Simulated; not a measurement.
# Te2Pd (Merenskyite): equation of state with LDA

Crystal: Te2Pd (Merenskyite).

```xyz
3
Lattice="4.0365 0.0000 0.0000 -2.0183 3.4957 0.0000 0.0000 0.0000 5.1262" Properties=species:S:1:pos:R:3 pbc="T T T"
Te    2.0183    1.1652    3.8446
Te    0.0000    2.3305    1.2815
Pd    0.0000    0.0000    0.0000
```

| Item | Value |
| --- | --- |
| Program | unnamed code |
| Task | equation of state |
| Functional | LDA |
| Potentials or basis | all-electron LAPW, scalar-relativistic |
| Basis error allowed | 0.002 eV/atom |
| k mesh | 8 × 8 × 5 |
| Occupations | fermi-dirac, width 0.05 eV |
| Spin | no spin polarisation |

| Property | Result |
| --- | --- |
| Equilibrium volume | 24.19 Å³/atom |
| Bulk modulus at fixed shape and positions | 99 GPa |
| Pressure derivative of the bulk modulus | 4.9 |

Energy against volume, from the lowest point:
| volume (Å³/atom) | energy (meV/atom) |
| --- | --- |
| 22.664 | 33.80 |
| 23.147 | 15.18 |
| 23.629 | 4.20 |
| 24.111 | 0.00 |
| 24.593 | 1.87 |
| 25.075 | 9.13 |
| 25.558 | 21.11 |

All runs of the series together: 2.1 min on 2 threads of Arm Neoverse V2, on a shared host.

Caveat: the cell was scaled at fixed shape and fractional positions, which overstates the stiffness of a crystal with free parameters, most of all of layers and chains. The run has no spin-orbit coupling, so splittings on Te are missing.
